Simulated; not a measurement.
# Zone-centre phonons of CsIO$_{3}$: input and output

These are results of DFT PBEsol, scalar-relativistic, plane waves, PAW, not measurements.

It can be run as:
```bash
dft run input.yaml --threads 2 --pin off --backend cpu --events-out ev --progress --plain --runs-dir out  # memory cap (--max-ram) not shown
```

Input (bare energies are in eV):
```yaml
crystal:
  lattice:
    - [3.2593966184, 1.881813515, 2.6712591791]
    - [-3.2593966184, 1.881813515, 2.6712591791]
    - [0.0, -3.7636270301, 2.6712591791]
  atoms:
    - { symbol: Cs, position: [0.3056744363, 0.3056744363, 0.3056744363] }
    - { symbol: I, position: [0.7877662051, 0.7877662051, 0.7877662051] }
    - { symbol: O, position: [0.8245314563, 0.3946964461, 0.8245314563] }
    - { symbol: O, position: [0.8245314563, 0.8245314563, 0.3946964461] }
    - { symbol: O, position: [0.3946964461, 0.8245314563, 0.8245314563] }
basis:
  ecutwfc: 420
kpoints:
  mp_grid: { grid: [6, 6, 6] }
hamiltonian:
  xc: pbesol
scf:
  occupations: { method: fixed }
output:
  eigenvalues: true
phonons:
  method: dfpt
  dielectric: true
  rigid_motions: translations
  eigenvectors: true
```

Results section of the output:
```
--- Phonons (Γ-DFPT): 6 representative perturbations + reference, on 112 of 216 k-points (Σ response iterations 20) ---
  k mesh reduced under 1 symmetry operation, with k and −k counted as one. Each operation leaves every solved perturbation unchanged. A smaller set is not considered because the run solves the response ...
  ASR residual: 7.279e-5 → 0.000e0 eV/Å²; symmetrization residual: 3.221e-6 eV/Å²
  ASR residual per site (eV/Å²): 7.28e-5 5.80e-5 2.63e-5 3.04e-5 2.63e-5
  Γ frequencies (cm⁻¹): 0.00 0.00 0.00 78.59 79.89 79.89 132.84 159.52 159.52 283.84 283.84 320.53 696.16 696.16 726.23
  ε∞ (high-frequency dielectric tensor):
        3.866347     0.000000     0.000000
        0.000000     3.866347     0.000000
        0.000000     0.000000     3.359643
  ε⁰ (static dielectric tensor: ions relaxed, cell fixed):
        7.818782     0.000000    -0.000000
        0.000000     7.818782     0.000000
       -0.000000     0.000000     6.315515
  ε⁰ − ε∞ (ionic part):
        3.952436     0.000000    -0.000000
        0.000000     3.952436     0.000000
       -0.000000     0.000000     2.955872
  softest optical mode at Γ: 78.59 cm⁻¹; the repairs (sum rule, projections) moved no ω² at Γ by more than (1.16 cm⁻¹)²
  Born effective charges Z* (e; rows j = field, columns β = displacement):
    site 0:
         1.40778    0.00000    0.00000
         0.00000    1.40778    0.00000
         0.00000    0.00000    1.33927
    site 1:
         3.99027    0.00000    0.00000
         0.00000    3.99027    0.00000
         0.00000    0.00000    2.58595
    site 2:
        -2.18146    0.66183    0.84887
         0.66183   -1.41724   -0.49010
         0.30154   -0.17409   -1.30841
    site 3:
        -1.03514   -0.00000   -0.00000
        -0.00000   -2.56357    0.98019
        -0.00000    0.34819   -1.30841
    site 4:
        -2.18146   -0.66183   -0.84887
        -0.66183   -1.41724   -0.49010
        -0.30154   -0.17409   -1.30841
  Z* charge neutrality: 5.954e-3 e pre-enforcement
  solved inside a basis spanned on kpoints, on 6×6×6 k-points, its susceptibility summed on 10×10×10: ε∞ is read to err by 1.1e-2, Z* by 2.6e-2 e (field_mesh: kpoints solves on kpoints); Z* is corrected for ...
  optical modes at Γ without the LO–TO term, one row a degenerate level:
      ω (cm⁻¹) modes IR ((D/Å)²/amu)
         78.59      1             0.5279
         79.89      2             1.1868
        132.84      1             0.0000
        159.52      2             1.5479
        283.84      2             3.1939
        320.53      1             4.3160
        696.16      2            37.7706
        726.23      1             4.6134
  optical modes at Γ + LO–TO along q̂ = [1.0000, 0.0000, 0.0000]:
      ω (cm⁻¹) modes IR ((D/Å)²/amu)
         78.59      1             0.5279
         79.89      1             0.5934
         91.98      1             0.2260
        132.84      1             0.0000
        159.52      1             0.7740
        170.00      1             0.4754
        283.84      1             1.5969
        297.16      1             1.1738
        320.53      1             4.3160
        696.16      1            18.8853
        726.23      1             4.6134
        770.70      1            19.9744
  optical modes at Γ + LO–TO along q̂ = [0.0000, 1.0000, 0.0000]:
      ω (cm⁻¹) modes IR ((D/Å)²/amu)
         78.59      1             0.5279
         79.89      1             0.5934
         91.98      1             0.2260
        132.84      1             0.0000
        159.52      1             0.7740
        170.00      1             0.4754
        283.84      1             1.5969
        297.16      1             1.1738
        320.53      1             4.3160
        696.16      1            18.8853
        726.23      1             4.6134
        770.70      1            19.9744
  optical modes at Γ + LO–TO along q̂ = [0.0000, 0.0000, 1.0000]:
      ω (cm⁻¹) modes IR ((D/Å)²/amu)
         79.89      2             1.1868
         93.24      1             0.2863
        132.84      1             0.0000
        159.52      2             1.5479
        283.84      2             3.1939
        359.66      1             3.8951
        696.16      2            37.7706
        747.90      1             5.2759
```

Spin–orbit coupling is left out, which matters for heavy elements.

The PBEsol phonon run behind this took 3.1 min of wall time on 2 threads (processor not recorded). The program was a development build.
